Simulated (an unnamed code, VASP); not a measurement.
**GaN: VASP beside the unnamed code**

```
Ga N
1.0
     0.00000    2.18058    2.18058
     2.18058    0.00000    2.18058
     2.18058    2.18058    0.00000
Ga N
1 1
Cartesian
  0.0000 0.0000 0.0000
  3.2709 3.2709 3.2709
```

Alike in both runs: task single point; functional PBEsol; k mesh 10 × 10 × 10; occupations gaussian, width 0.02 eV; no spin polarisation.

```csv
,VASP,unnamed code
version,VASP 6.6.1,unnamed code
potentials or method,"VASP PAW PBE potentials, release 64 (Ga_d, N)","scalar-relativistic, plane waves, PAW"
plane-wave cutoff (eV),520,420
valence electrons in the cell,18,18
```

```tsv
	VASP	unnamed code	unnamed code less VASP
gap on the k mesh at the Fermi level (eV)	2.31	2.29	-0.024
least direct gap on the mesh (eV)	2.31	2.29	-0.024
pressure (GPa)	21.1	21.4	+0.26
```

Caveats: so large a pressure means that the cell lies far from this level's equilibrium, or that cutoff or potentials fall short (VASP); the potentials were made for another functional, which shifts forces and pressure (VASP).
